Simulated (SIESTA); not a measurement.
Crystal: Nb2O5.

```
Nb O
1.0
     3.09110   -2.62631    0.00000
     3.09110    2.62631    0.00000
    -2.80016    0.00000    5.13074
Nb O
2 5
Cartesian
  0.3465 0.2069 1.5139
  3.0355 0.2069 3.6169
  2.5758 1.1251 1.8149
  4.9876 0.3203 0.1850
  -1.6056 0.3203 4.9458
  0.8062 1.1251 3.3158
  1.6910 -1.1406 2.5654
```

The cell comes from a database or a generator and needn't be the stable form of this composition.

```yaml
Program: SIESTA 5.4.2
Task: single point
Functional: PBE
Potentials_or_basis: PseudoDojo 0.4 standard (PBE files)
Basis: DZP (energy shift 0.003 Ry; two zetas on semicore shells)
Grid_cutoff: 800 Ry
Energy_shift: 0.003 Ry
k_mesh: 7 × 7 × 5
Occupations: fermi-dirac, width 0.05 eV
Spin: no spin polarisation
```

On this cell: pressure 0.9 GPa; largest force 0.243 eV/Å; band gap on the k mesh 1.82 eV, indirect (least direct gap 2.26 eV).

The same run follows on a disturbed copy (atoms moved at random, drawn with an rms of 0.05 Å):

```
Nb O
1.0
     3.09110   -2.62631    0.00000
     3.09110    2.62631    0.00000
    -2.80016    0.00000    5.13074
Nb O
2 5
Cartesian
  0.3165 0.2076 1.5450
  3.0381 0.1805 3.6588
  2.6268 1.1556 1.7571
  5.0150 0.3399 0.2075
  -1.6216 0.3193 4.9327
  0.7913 1.1321 3.3389
  1.7329 -1.1204 2.5933
```

What does the disturbed cell give?

The energy moves by +23.4 meV/atom; pressure 4.0 GPa; largest force 1.582 eV/Å; band gap on the k mesh 1.80 eV, indirect (least direct gap 2.32 eV).

Forces on the atoms (eV/Å):
```
Nb   0.727  0.848 -0.307
Nb  -0.160  1.274 -0.785
O   -0.605 -1.116  0.944
O   -1.134  0.113  0.080
O    0.481 -0.020  0.506
O    1.053 -0.988 -0.128
O   -0.361 -0.111 -0.311
```

Stress tensor (GPa, compression positive):
```
 5.95  0.26  2.72
 0.26  4.62 -0.24
 2.72 -0.24  1.32
```

Caveats: an odd mesh through Γ misses points on the zone boundary, where band edges often lie; the basis of atomic orbitals isn't converged, which shifts pressures, moduli and gaps.

Cost: of two timed runs behind this (PBE single point; inputs of 7 atoms), the shorter took 2.3 min of wall time and the longer 2.4 min, on one thread of Arm Neoverse V2. Launch command of the longer: `siesta Nb2O5.fdf > Nb2O5.out 2>&1`. The hosts were shared with other jobs.
